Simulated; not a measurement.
# BeAu (P2_13): equation of state

One table from this session's results is given with a row withheld; the runs are named, their logs left out.

Method: DFT PBE, scalar-relativistic, plane waves, PAW.

### The structure to begin with

The structure is cubic, space group P2_13 (No. 198). Conventional cell: a = 4.712 Å, b = 4.712 Å, c = 4.712 Å, α = 90.00°, β = 90.00°, γ = 90.00°. Be (site symmetry 3) is surrounded by 7 Au at 2.52 to 2.53 Å. Au (site symmetry 3) is surrounded by 7 Be at 2.52 to 2.53 Å.

Structure file:

```
CELL_PARAMETERS angstrom
4.71154 0.00000 0.00000
0.00000 4.71154 0.00000
0.00000 0.00000 4.71154
ATOMIC_POSITIONS crystal
Be 0.84603 0.84603 0.84603
Be 0.65397 0.15397 0.34603
Be 0.34603 0.65397 0.15397
Be 0.15397 0.34603 0.65397
Au 0.15464 0.15464 0.15464
Au 0.34536 0.84536 0.65464
Au 0.65464 0.34536 0.84536
Au 0.84536 0.65464 0.34536
```

An earlier run at PBE left this cell at 13.074 Å³/atom and 0.00 GPa (8×8×8 mesh).

Volume factors to run: 0.980, 1.020, 0.960, 1.040.

Set-up of the first run:

File input.yaml:

```yaml
crystal:
  lattice:
    - [4.6799155288, 0.0, 0.0]
    - [0.0, 4.6799155288, 0.0]
    - [0.0, 0.0, 4.6799155288]
  atoms:
    - { symbol: Be, position: [0.8460311621, 0.8460311621, 0.8460311621] }
    - { symbol: Be, position: [0.6539688379, 0.1539688379, 0.3460311621] }
    - { symbol: Be, position: [0.3460311621, 0.6539688379, 0.1539688379] }
    - { symbol: Be, position: [0.1539688379, 0.3460311621, 0.6539688379] }
    - { symbol: Au, position: [0.1546444852, 0.1546444852, 0.1546444852] }
    - { symbol: Au, position: [0.3453555148, 0.8453555148, 0.6546444852] }
    - { symbol: Au, position: [0.6546444852, 0.3453555148, 0.8453555148] }
    - { symbol: Au, position: [0.8453555148, 0.6546444852, 0.3453555148] }
basis:
  ecutwfc: 420
  ecutrho_ratio: 4
kpoints:
  mp_grid: { grid: [8, 8, 8] }
hamiltonian:
  xc: pbe
scf:
  occupations: { method: gaussian, width: 0.05 }
output:
  forces: true
  stress: true
  eigenvalues: true
relax:
  f_tol: 0.01
  max_steps: 40
```

Run with:

```
dft run input.yaml --threads 2 --pin off --max-ram 5120MiB --backend cpu --events-out ev --progress --plain --runs-dir out
```

Among the steps run: Volume × 0.980; Volume × 1.020; Scaling the volume by 0.960; Volume × 1.040.

One table of the session follows, with a row left open; its other results are not shown here.

It belongs to the step «Energy and pressure against volume». 

```
volume (Å³/atom)  energy (meV/atom)  pressure (GPa)
          12.551              10.50            6.73
          12.812                  ?               ?
          13.074               0.00            0.00
          13.335               2.35           -2.81
          13.597               9.03           -5.32
```

Q: Estimate the row for volume (Å³/atom) = 12.812 from the others.

Worked estimate for «energy (meV/atom)». A straight line through the neighbours (12.551, 10.50) and (13.074, 0.00) gives 10.50 + (0.00 − 10.50) × (12.812 − 12.551) / (13.074 − 12.551) = 5.26; a parabola fitted to 3 rows on both sides gives 2.72.

As computed: energy (meV/atom): 2.51; pressure (GPa): 3.17. In «energy (meV/atom)» the line misses by +2.75 and the parabola by +0.21.

Limits of these values: Warnings in the runs' records: stress scf threshold loose.

Wall times with 8 atoms in the input, where recorded: PBE relaxation (4 runs), 17 to 22 s each; PBE single point, 1.9 min. They ran on 2 threads of Intel Xeon Platinum 8375C (Ice Lake). The times give a sense of scale, and aren't a controlled comparison. The hosts were shared with other jobs. The program was a development build.
